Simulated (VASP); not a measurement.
Here is a VASP 6.6.1 calculation.

Contents of INCAR:

```
SYSTEM = TiSe2
  PREC = Accurate
  ENCUT = 630
  EDIFF = 1E-6
  ISMEAR = -1
  SIGMA = 0.05
  LREAL = .FALSE.
  LASPH = .TRUE.
  NELM = 100
  ALGO = Normal
  ISIF = 3
  LWAVE = .FALSE.
  LCHARG = .FALSE.
  GGA = PE
  IBRION = 2
  NSW = 40
  EDIFFG = -0.005
```

File KPOINTS:

```
regular mesh
0
G
  9 9 5
  0 0 0
```

The input POSCAR:

```
TiSe2
1.0
    3.5360000000      0.0000000000      0.0000000000
   -1.7680000000      3.0622658278      0.0000000000
    0.0000000000      0.0000000000      6.0040000000
Se Ti
2 1
Direct
    0.6666666667      0.3333333333      0.7448000000
    0.3333333333      0.6666666667      0.2552000000
    0.0000000000      0.0000000000      0.0000000000
```

Potentials or basis: VASP PAW PBE potentials, release 64 (Se_GW, Ti_sv_GW).

Run with:

```sh
$ cat potpaw_PBE.64/Se_GW/POTCAR potpaw_PBE.64/Ti_sv_GW/POTCAR > POTCAR
$ mpirun -np 1 vasp_std > vasp.out
```

Problem. What does it give for the relaxed volume?

Solution. 23.27 Å³/atom.

Problem. Estimate the relaxed cell.

Solution. a = 3.538 Å, b = 3.538 Å, c = 6.441 Å, α = 90.00°, β = 90.00°, γ = 120.00°.

Final structure:
```
CELL_PARAMETERS angstrom
3.53774 0.00000 0.00000
-1.76887 3.06377 0.00000
0.00000 0.00000 6.44095
ATOMIC_POSITIONS crystal
Se 0.66667 0.33333 0.75973
Se 0.33333 0.66667 0.24027
Ti 0.00000 0.00000 0.00000
```

Caveat: this functional lacks dispersion, which binds the layers, so the pressure and a relaxed spacing across them are unreliable. Zero-point motion and thermal expansion aren't in these numbers.

Run time: the PBE cell relaxation behind this (3 atoms in its input) needed 15 min on one MPI rank of Intel Xeon Platinum 8375C (Ice Lake). The host was shared with other jobs.
